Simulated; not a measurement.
# A sublattice moved along a line in TaRu

Method: DFT PBEsol, scalar-relativistic, plane waves, PAW. The runs took a 420 eV cutoff, a Γ-centred 16×16×16 mesh and Gaussian smearing (0.15 eV). Spin–orbit coupling is left out, which can shift energies with elements as heavy as these. No spin polarisation. Energies are free energies at this smearing, counted from the undisturbed cell; pressure is positive in compression.

The undisturbed cell (as given, not relaxed at this level; it stands at -11.0 GPa, and it needn't be the usual structure):

```
Ta Ru
1.0
     3.18700    0.00000    0.00000
     0.00000    3.18700    0.00000
     0.00000    0.00000    3.18700
Ta Ru
1 1
Direct
  0.50000 0.50000 0.50000
  0.00000 0.00000 0.00000
```

Every Ru atom is moved by x along the Cartesian unit vector (0.707, 0.707, 0.000); the cell and all other atoms stay fixed. The cell is metallic on the mesh throughout. At -11 GPa the given cell is far from its own equilibrium, so these figures belong to a strongly strained crystal.

```tsv
x (Å)	ΔE (meV/cell)
-0.3000	203.0
-0.1500	42.1
0.0000	0.0
0.0375	2.5
0.0750	10.0
0.1125	23.0
0.1875	68.3
0.2250	102.9
0.2625	147.4
```

Task: Predict the force along x on the moved atoms (eV/Å) at each point.

Result:
```tsv
x (Å)	force along x on the moved atoms (eV/Å)
-0.3000	1.64
-0.1500	0.60
0.0000	0.00
0.0375	-0.13
0.0750	-0.27
0.1125	-0.42
0.1875	-0.81
0.2250	-1.05
0.2625	-1.33
```

Timing: 9 of the runs behind this (PBEsol single point; inputs of 2 atoms) took 6.8 to 13 s of wall time each (median 13 s), on one thread of AMD EPYC 9R45 (Zen 5) or Arm Neoverse V1. Launch command: `dft run input.yaml --threads 1 --pin off --max-ram 2560MiB --backend cpu --events-out ev --progress --plain --runs-dir out`. The hosts were shared with other jobs. The program was a development build.
